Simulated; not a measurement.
# Response of SiO2 to small distortions

```
Si O
1.0
     4.18010    0.00000    0.00000
     0.00000    4.18010    0.00000
     0.00000    0.00000    2.66780
Si O
2 4
Direct
  0.00000 0.00000 0.00000
  0.50000 0.50000 0.50000
  0.30670 0.30670 0.00000
  0.19330 0.80670 0.50000
  0.69330 0.69330 0.00000
  0.80670 0.19330 0.50000
```

Atoms are numbered in the order listed.

The geometry is COD entry 9001276, unchecked; take it as a test cell.

Method: DFT, PBE, all-electron LAPW, scalar-relativistic.

Settings: a Γ-centred 6×6×9 k mesh, Fermi–Dirac smearing of 0.03 eV, basis error target 1 meV/atom, no spin polarisation.

The unchanged cell is at 10.82 GPa.

Semilocal functionals give too small gaps.

x, y and z are the Cartesian axes of the cell as listed; fractional coordinates follow a strain, and an engineering shear is twice the off-diagonal strain component.

**Question.** One change gave: energy change +8 meV/atom; stress change (xx, yy, zz, yz, xz, xy) 0.46, 0.46, 0.40, 5.26, 5.26, 6.53 GPa, compression positive; change of the force on O3 (-0.060, -0.060, -0.148) eV/Å; gap on the k mesh 5.64 → 5.61 eV. Which change was it?
A. equal xy, yz and zx engineering shear strains of +2 %
B. equal xy, yz and zx engineering shear strains of -3 %
C. equal xy, yz and zx engineering shear strains of -2 %
D. equal xy, yz and zx engineering shear strains of -1 %
E. equal xy, yz and zx engineering shear strains of +1 %
F. equal xy, yz and zx engineering shear strains of +3 %

**Answer.** C. For equal xy, yz and zx engineering shear strains of -3 %: energy change +19 meV/atom; stress change (xx, yy, zz, yz, xz, xy) 1.04, 1.04, 0.93, 8.00, 8.00, 9.89 GPa, compression positive; change of the force on O3 (-0.103, -0.103, -0.237) eV/Å; gap on the k mesh 5.64 → 5.57 eV. For equal xy, yz and zx engineering shear strains of -1 %: energy change +2 meV/atom; stress change (xx, yy, zz, yz, xz, xy) 0.11, 0.11, 0.10, 2.60, 2.60, 3.23 GPa, compression positive; change of the force on O3 (-0.026, -0.026, -0.070) eV/Å; gap on the k mesh 5.64 → 5.63 eV. For equal xy, yz and zx engineering shear strains of +2 %: energy change +8 meV/atom; stress change (xx, yy, zz, yz, xz, xy) 0.46, 0.46, 0.37, -5.01, -5.01, -6.27 GPa, compression positive; change of the force on O3 (0.028, 0.028, 0.122) eV/Å; gap on the k mesh 5.64 → 5.61 eV. For equal xy, yz and zx engineering shear strains of +1 %: energy change +2 meV/atom; stress change (xx, yy, zz, yz, xz, xy) 0.11, 0.11, 0.09, -2.53, -2.53, -3.16 GPa, compression positive; change of the force on O3 (0.018, 0.018, 0.063) eV/Å; gap on the k mesh 5.64 → 5.63 eV. For equal xy, yz and zx engineering shear strains of +3 %: energy change +18 meV/atom; stress change (xx, yy, zz, yz, xz, xy) 1.02, 1.02, 0.82, -7.44, -7.44, -9.30 GPa, compression positive; change of the force on O3 (0.030, 0.030, 0.177) eV/Å; gap on the k mesh 5.64 → 5.56 eV.

Time and hardware: 7 timed runs behind this (inputs of 6 atoms) needed 40 to 59 s of wall time each (median 55 s), on 2 threads of Arm Neoverse V1 (where recorded). Launch command: `dft run input.yaml --threads 2 --pin off --max-ram 6144MiB --backend cpu --events-out ev --progress --plain --runs-dir out`. Some hosts were shared, so the times are rough. The program was a development build.
